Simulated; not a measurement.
**ZnSe with Cd replacing Zn: Gradients around a point defect**

Defect: Cd replacing Zn, neutral cell, 54 atoms; a supercell of ZnSe (zinc blende type, F-43m) built from a structure deposited in the COD, with the ions relaxed around the defect (PBE).

Space group F-43m (No. 216); a = 17.0028 Å.

| site | Wyckoff | site symmetry | x | y | z |
| --- | --- | --- | --- | --- | --- |
| Cd | 4a | -43m | 0.0000 | 0.0000 | 0.0000 |
| Zn2 | 48h | ..m | 0.1679 | 0.0004 | 0.1679 |
| Zn5 | 16e | .3m | 0.3334 | 0.8334 | 0.1666 |
| Zn9 | 16e | .3m | 0.6667 | 0.6667 | 0.3333 |
| Zn15 | 24f | 2.mm | 0.5000 | 0.6667 | 0.5000 |
| Se28 | 16e | .3m | 0.0881 | 0.9119 | 0.0881 |
| Se29 | 24g | 2.mm | 0.2500 | 0.9162 | 0.2500 |
| Se33 | 48h | ..m | 0.5834 | 0.7499 | 0.4166 |
| Se41 | 16e | .3m | 0.4167 | 0.5833 | 0.4167 |
| Se54 | 4c | -43m | 0.7500 | 0.2500 | 0.7500 |

One atom of each set is listed; the run and its k-mesh use a cell of 54 atoms with edges of 12.02, 12.02, 12.02 Å.

All values are calculated (DFT, PBE, plane waves and PAW (field gradients read without the response of the frozen cores, which leaves them typically 4 to 6 % off), scalar-relativistic, 420 eV cutoff, Γ-centred 3×3×3 k-points, Fermi–Dirac smearing 0.01 eV), not measured.

Conventions: |V_zz| ≥ |V_yy| ≥ |V_xx|, η = (V_xx − V_yy)/V_zz, C_Q = eQV_zz/h.

Moments used: Q(67Zn) = 122.0 mb. A dash for C_Q marks nuclei without such a moment.

Problem. List the sites by distance from the defect with their parameters.

Solution. The run is not spin-polarised.

```csv
site,atoms alike,distance (Å),to the next image (Å),V_zz (10²¹ V/m²),η,C_Q (MHz)
Cd,1,0.00,12.02,0.00,–,–
Se28,4,2.59,10.02,-2.43,0.00,–
Zn2,12,4.04,7.99,-0.46,0.43,-1.36
Se33,12,4.70,8.38,-0.30,0.02,–
Zn15,6,5.67,8.96,0.012,0.41,0.034
Se29,6,6.18,6.18,-1.76,0.12,–
Zn9,4,6.94,6.94,0.041,0.00,0.121
Zn5,4,6.94,6.94,-0.008,0.00,-0.022
Se54,1,7.36,7.36,0.00,–,–
Se41,4,7.36,7.36,-0.032,0.00,–
```

In the pure host every site is cubic and has no gradient, so all of these come from the defect and its images; values under about 0.05 can also be noise of the relaxation.

The impurity has 4 Se at 2.59 Å.

The defect repeats with the cell of 54 atoms, so it feels its images. Se29, Zn9, Zn5, Se54 and Se41 lie about as near to a second image as to the first, so V_zz and η there (zeros too) aren't those beside a lone defect. The relaxation keeps the site symmetry -43m of the start, so the impurity can't leave its site; a start off the site could end lower. Without spin–orbit coupling (the program notes it for Cd) the gradients can shift by some per cent, and by up to a factor of two, as the program warns.

Time and hardware: the run behind this (54 atoms in its input) took 4.3 min on 4 threads of Intel Xeon Platinum 8488C (Sapphire Rapids), with a peak memory of 5.6 GiB. Command: `dft run input.yaml --threads 4 --pin off --max-ram 8192MiB --backend cpu --events-out ev --progress --plain --runs-dir out`. The machine was shared, and the program was a development build.
